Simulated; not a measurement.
Al2Os (I4/mmm) from a database structure, relaxed with r2SCAN, was run under altered settings. All numbers are computed, without spin polarisation but where a row says otherwise.

```
Al Os
1.0
    -1.57853    1.57853    4.15403
     1.57853   -1.57853    4.15403
     1.57853    1.57853   -4.15403
Al Os
2 1
Direct
  0.33870 0.33870 0.00000
  0.66130 0.66130 0.00000
  0.00000 0.00000 0.00000
```

The base run's other keys:
```yaml
kpoints:
  mp_grid: { grid: [6, 6, 6] }
hamiltonian:
  xc: hse06
scf:
  occupations: { method: fixed }
  n_extra_bands: 4
```

It takes 14 iterations with 793 plane waves at 420 eV and 30 k points, and leaves a mean stress of -1.31 GPa. The gap over this mesh is 1.240 eV. It ran on 4 threads of Arm Neoverse V2 (shared host).

Outcomes, with energy and stress as changes against the base:
```tsv
setting	outcome	ΔF (meV/atom)	Δ mean stress (GPa)	gap on the mesh (eV)	iterations	wall time
PBE hybrid, exx coeff 1.0, omega 0.2078 1/Å	converged	–	-14.1	4.188	30	18 s
PBE hybrid, exx coeff 0.4, omega 0.3 1/Å	converged	–	-2.5	1.452	20	15 s
PBE hybrid, exx coeff 0.1, unscreened	converged	–	+3.2	1.037	11	12 s
scf.occupations: fermi_dirac 0.2	converged	-0.7	0.0	1.237	20	13 s
```
A dash marks a value that wasn't obtained or can't be compared. Stress is positive in compression. The base took 13 s.

- PBE hybrid, exx coeff 1.0, omega 0.2078 1/Å. That is 100 % exact exchange, screened with ω = 0.2078 1/Å, against HSE06's 25 % screened at 0.208 1/Å. The mean stress moves by -14.1 GPa and the gap on the mesh by +2.948 eV (to 4.188). Totals of different functionals aren't comparable.
- PBE hybrid, exx coeff 0.4, omega 0.3 1/Å. That is 40 % exact exchange, screened with ω = 0.3 1/Å, against HSE06's 25 % screened at 0.208 1/Å. The mean stress moves by -2.5 GPa and the gap on the mesh by +0.212 eV (to 1.452). Totals of different functionals aren't comparable.
- PBE hybrid, exx coeff 0.1, unscreened. That is 10 % exact exchange, at all ranges, against HSE06's 25 % screened at 0.208 1/Å. The mean stress moves by +3.2 GPa and the gap on the mesh by -0.204 eV (to 1.037). Totals of different functionals aren't comparable.

Within 1 meV an atom, 0.1 GPa and 0.005 eV of the base stay: scf.occupations: fermi_dirac 0.2.

No spin-orbit coupling is included; it can move band edges with weight on the heavy atoms by tenths of an eV.

The stress of a hybrid is loosely converged in these runs.
